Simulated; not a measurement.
# BaGaBO3F2 — Ga-71 NMR of the central transition

Cell: a computed structure from the Materials Project (it need not be an observed phase), taken as it stands.

```cif
data_BaGaBO3F2
_symmetry_space_group_name_H-M 'P6_3/m'
_symmetry_Int_Tables_number 176
_cell_length_a 4.9478
_cell_length_b 4.9478
_cell_length_c 9.8662
_cell_angle_alpha 90.000
_cell_angle_beta 90.000
_cell_angle_gamma 120.000
loop_
_atom_site_label
_atom_site_type_symbol
_atom_site_symmetry_multiplicity
_atom_site_Wyckoff_symbol
_atom_site_fract_x
_atom_site_fract_y
_atom_site_fract_z
Ba Ba 2 b 0.0000 0.0000 0.0000
Ga Ga 2 c 0.3333 0.6667 0.2500
B B 2 d 0.6667 0.3333 0.2500
O O 6 h 0.9345 0.6233 0.2500
F F 4 f 0.3333 0.6667 0.4523
```

One atom of each set is listed.

The numbers come from a DFT calculation (r2SCAN, plane waves and PAW, scalar-relativistic, 500 eV cutoff, Γ-centred 5×5×2 k-points, Fermi–Dirac smearing 0.02 eV).

Ga-71 has I = 3/2 and Q = 107.0 mb (Pyykkö 2018); at 7.05 T its Larmor frequency is ν₀ = 91.8 MHz. Only the quadrupole interaction is simulated: positions count from each site's isotropic chemical shift, and shift anisotropy, dipolar and J coupling are left out.

Simulated pattern of one Ga site (static powder, Gaussian broadening 20 kHz):

offset (kHz), height and a bar:
```
   -275.2          1 
   -263.9         15 ####
   -252.6         70 #####################
   -241.3        100 ##############################
   -230.0         76 #######################
   -218.7         57 #################
   -207.4         48 ##############
   -196.0         43 #############
   -184.7         40 ############
   -173.4         37 ###########
   -162.1         35 ##########
   -150.8         33 ##########
   -139.5         32 ##########
   -128.2         31 #########
   -116.8         30 #########
   -105.5         30 #########
    -94.2         29 #########
    -82.9         28 ########
    -71.6         28 ########
    -60.3         28 ########
    -49.0         28 ########
    -37.6         28 ########
    -26.3         27 ########
    -15.0         27 ########
     -3.7         26 ########
      7.6         23 #######
     18.9         22 ######
     30.2         23 #######
     41.5         24 #######
     52.9         25 #######
     64.2         26 ########
     75.5         28 ########
     86.8         31 #########
     98.1         34 ##########
    109.4         40 ############
    120.7         53 ################
    132.1         71 #####################
    143.4         50 ###############
    154.7         11 ###
    166.0          1
```

Question: Which |C_Q| and η does the pattern imply?

Answer: The pattern spans 390 kHz before broadening and its centre of gravity is at -74.9 kHz, which fixes P_Q; the places of the horns and steps fix η. That gives P_Q = 16.6 MHz, |C_Q| = 16.6 MHz and η = 0.00. The sign of C_Q can't be read from the pattern.

An axis of threefold or higher order runs through Ga, so V_zz lies along it and η is zero.

At this cell the principal stresses reach 5 GPa in size with r2SCAN, which can matter for small gradients. The largest force is 0.3 eV/Å, so the atoms aren't at the calculated equilibrium and relaxing them would move these values.

The run behind this (16 atoms in its input) took 36 s of wall time on one thread of Arm Neoverse V1. Launch command: `dft run input.yaml --threads 1 --pin off --max-ram 2560MiB --backend cpu --events-out ev --progress --plain --runs-dir out`. The host was shared, and the program was a development build.
